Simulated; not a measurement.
# BN: biaxial strain in the a-b plane

Aim: apply biaxial strain in the a-b plane to BN from -6 to +6 %, where the length and tilt of c and the atoms relax, and follow energy, stress and any gap.

Computed with an electronic-structure code (DFT PBE, scalar-relativistic, plane waves, PAW, unless a step's input says otherwise).

3 further runs of the same task are left out: 3 set aside as unsound or not needed.

**1. The structure to begin with**

It takes space group P6_3/mmc (No. 194, hexagonal). The conventional cell has a = 2.512 Å, b = 2.512 Å, c = 8.343 Å, α = 90.00°, β = 90.00°, γ = 120.00°. B (site symmetry -6m2) is surrounded by 3 N at 1.45 Å. N (site symmetry -6m2) is surrounded by 3 B at 1.45 Å.

Coordinates:

```xyz
4
Lattice="2.5122 0.0000 0.0000 -1.2561 2.1756 0.0000 0.0000 0.0000 8.3432" Properties=species:S:1:pos:R:3 pbc="T T T"
B     0.0000    1.4504    2.0858
B     1.2561    0.7252    6.2574
N     0.0000    1.4504    6.2574
N     1.2561    0.7252    2.0858
```

It goes back to an entry of the Materials Project.

It is the result of an earlier relaxation at this level (volume 11.40 Å³/atom; gap on the mesh: 4.40 eV).

**2. Reference cell for the strains**

input.yaml reads:

```yaml
crystal:
  lattice:
    - [2.5121811618, 0.0, 0.0]
    - [-1.2560905809, 2.175612705, 0.0]
    - [0.0, 0.0, 8.3431614063]
  atoms:
    - { symbol: B, position: [0.3333333333, 0.6666666667, 0.25] }
    - { symbol: B, position: [0.6666666667, 0.3333333333, 0.75] }
    - { symbol: "N", position: [0.3333333333, 0.6666666667, 0.75] }
    - { symbol: "N", position: [0.6666666667, 0.3333333333, 0.25] }
basis:
  ecutwfc: 420
kpoints:
  mp_grid: { grid: [12, 12, 4] }
hamiltonian:
  xc: pbe
scf:
  occupations: { method: gaussian, width: 0.02 }
output:
  forces: true
  stress: true
  eigenvalues: true
```

The run is started by

```bash
$ dft run input.yaml --threads 1 --pin off --max-ram 2560MiB --backend cpu --events-out ev --progress --plain --runs-dir out
```

Further runs follow: seeking the band edges; the cell strained by -2.0 %; seeking the band edges at -2.0 %; strain +2.0 %; band edges over the zone at +2.0 %; strain -4.0 %; band edges over the zone at -4.0 %; strain +4.0 %; band edges over the zone at +4.0 %; the cell strained by -6.0 %; band edges over the zone at -6.0 %; strain +6.0 %; band edges over the zone at +6.0 %.

Before running it: what results should come out? Wanted: (1/V) d²E/dε² at zero strain, cubic fit; strain of the free axis c per applied strain; gap shift, negative and positive side.

**Answer**, as computed:

| quantity | value |
| --- | --- |
| largest energy cost | 254.3 meV/atom at -6.0 % |
| (1/V) d²E/dε² at zero strain, cubic fit | 1724 GPa |
| strain of the free axis c per applied strain | -0.10 |
| gap shift, negative and positive side | +45, +0 meV per % |

What this shows: From the curvature follows twice the biaxial modulus: 1724 GPa. Compression by 6 % costs 254.3 meV/atom and stretching 186.8. The free axis c moves against the applied strain (factor -0.10). The gap runs from 4.10 eV at -6.0 % through 4.40 to 4.20 eV at +6.0 %.

**Sources of the measured values.**

Q: Is the gap direct or indirect, and at what energy does it appear?

A: In bulk crystals it is indirect. Photoluminescence at 8 K from crystals grown at high pressure and temperature shows phonon-assisted lines at 5.76, 5.79, 5.86 and 5.89 eV, which the authors take as proof of an indirect gap [3]. Reflectance of a bulk crystal at 10 K has a maximum at 6.1 eV, assigned to direct excitons [6]. A film laid down on sapphire by pulsed laser deposition absorbs most strongly near 214 nm at room temperature, and a Tauc plot was read as a direct gap of about 5.95 eV [8]. That reading is doubtful as a band gap, since the Tauc construction assumes band-to-band absorption without excitonic effects and the edge here is strongly excitonic. An exciton lies below the quasiparticle gap of its own kind, direct or indirect, by its binding energy, some tenths of an eV, and the phonon-assisted lines lie lower still by the energy of the emitted phonon.

Q: How wide are the valence bands?

A: Angle-resolved photoemission at 25 K, on a bulk-like flake exfoliated onto Nb-doped TiO₂, gives 6.8 eV for the π band and 19.4 eV for the π and σ bands together [5].

Q: What are the zone-centre phonon frequencies?

A: The high-frequency in-plane E₂g Raman mode lies at 1366.6 ± 0.2 cm⁻¹ as a mean over six bulk crystals [1], and at 1365.46 ± 0.04 cm⁻¹ in a floating-zone crystal of natural isotopic composition at 295 K [2]. The difference of 1.1 cm⁻¹ exceeds both stated errors and may come from spectrometer calibration. The interlayer shear mode of the same floating-zone crystal is at 51.78 ± 0.09 cm⁻¹ [2]. The infrared-active in-plane E₁u TO mode, fitted to room-temperature reflectance of three epitaxial films on sapphire between 8 and 60 nm thick, falls between 1367.15 and 1368.66 cm⁻¹ [7]; strain may contribute to this spread.

Q: How strongly do the layers bind?

A: Force microscopy on small mesas in ambient air at room temperature gives a cohesion energy of 0.326 ± 0.026 J/m² when the layers are pulled apart and 0.372 ± 0.015 J/m² when they are sheared [4]. The authors suggest that a little friction raises the shear result [4]. The first value is therefore the better one to set beside a calculated interlayer binding energy.

Q: What does pressure do?

A: Earlier work quoted in [3] found that the absorption edge moves down by 36 ± 1 meV/GPa up to 2.3 GPa. Other earlier measurements, also quoted there, show the high- and low-frequency E₂g modes rising by about 4 and 5 cm⁻¹/GPa between 0 and 11 GPa, and place the change to wurtzite BN near 13 GPa [3]. That pressure probably marks a kinetic onset on compression, so it is not a test of the enthalpy crossing between the two phases.

Sources

[1] "Raman Signature and Phonon Dispersion of Atomically Thin Boron Nitride" (2020, arXiv:2008.01656)
[2] "Growth of hexagonal BN crystals by traveling-solvent floating zone" (2024, arXiv:2412.17195)
[3] "Spontaneous emission of color centers at 4eV in hexagonal boron nitride under hydrostatic pressure" (2019, arXiv:1905.07985)
[4] "Direct measurements of interfacial adhesion in 2D materials and van der Waals heterostructures in ambient air" (2020, doi:10.1038/s41467-020-19411-7)
[5] "Electronic Structure of Exfoliated and Epitaxial Hexagonal Boron Nitride" (2018, arXiv:1807.11252)
[6] "Direct band-gap crossover in epitaxial monolayer boron nitride" (2019, doi:10.1038/s41467-019-10610-5)
[7] "Temperature induced giant shift of phonon energy in epitaxial boron nitride layers" (2022, arXiv:2204.12905)
[8] "Unidirectional domain growth of hexagonal boron nitride thin films" (2022, arXiv:2208.09469)

Time and hardware: 14 of the runs behind this (inputs of 4 atoms) took 0.88 to 19 s of wall time each (median 1.9 s), on one thread of Intel Xeon 6975P-C (Granite Rapids). Of these: PBE single point, 0.88 s; PBE cell relaxation (6 runs), 2 to 19 s each. Each time covers all that its run computed. The hosts were shared, and the program was a development build.
